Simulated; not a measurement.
Run this with the program through its Python package and show what comes out.

`cdte_kconv.py`:
```python
# -*- coding: utf-8 -*-
import warnings

import dft


def main():
    warnings.simplefilter("ignore", dft.DeckWarning)

    xtal = (
        dft.Lattice.from_parameters(4.63327, 4.63327, 7.60243, alpha=90, beta=90, gamma=120)
        .space_group(186)
        .atom("Cd", (1 / 3, 2 / 3, 0.00036))
        .atom("Te", (1 / 3, 2 / 3, 0.37464))
    )

    calculation = (
        xtal.calculation()
        .functional("PBEsol")
        .basis(380)
        .occupations(dft.OccupationsMethod.FIXED)
        .scf(tolerance=1e-07, max_iterations=80, lower_state_search="standard")
        .accuracy("low")
        .mixing("msr1", preconditioner="kerker_dos")
        .stress()
    )

    rows = []
    for value in [0.8, 0.6, 0.5, 0.4, 0.33]:
        summary = calculation.kpoints(spacing=value).run(threads=1).report
        rows.append((value, summary["free_energy_ev"] / len(summary["lattice"]["sites"]), summary["n_iterations"], sum(summary["stress_gpa"][i][i] for i in range(3)) / 3, summary["n_kpoints"]))

    print("spacing (1/A)   F/atom (eV)    iterations       P (GPa)      k-points")
    for row in rows:
        print(f"{str(row[0]):>12s}  {row[1]:12.5f}  {row[2]:12d}  {row[3]:12.3f}  {row[4]:12d}")

    for row in rows[:-1]:
        shift = 1000 * (row[1] - rows[-1][1])
        print(f"{row[0]}: {shift:+.2f} meV/atom" + ("  (within 1 meV)" if abs(shift) < 1 else ""))


if __name__ == "__main__":
    main()
```

```console
$ python cdte_kconv.py
spacing (1/A)   F/atom (eV)    iterations       P (GPa)      k-points
         0.8   -7542.85294             9         0.486             4
         0.6   -7543.09985             8        -0.890             6
         0.5   -7543.14681             8        -1.193             8
         0.4   -7543.14666             8        -1.150             8
        0.33   -7543.15772             9        -1.233            10
0.8: +304.78 meV/atom
0.6: +57.87 meV/atom
0.5: +10.91 meV/atom
0.4: +11.06 meV/atom
```

Caveats:
- The cutoff lies under the one recommended for these potentials.
- Under the recommended cutoff a pressure can be off by several GPa, even in sign.
- The program warned that this SCF threshold is loose for forces or stresses.
- Pressure is positive in compression.
- The structure comes from a database of computed cells and needn't be a stable or known phase.
- Shifts are counted from the finest mesh, which is itself no proven limit.
- The script silences the warnings on its input, which a real study should read.
- It ran for 16 s on 1 thread of Arm Neoverse V1, on a shared host, peak memory 0.4 GiB.

(A comment or docstring line of the script was reworded after the run, the code is as it ran; lines on the test bed's own set-up are left out of the output.)
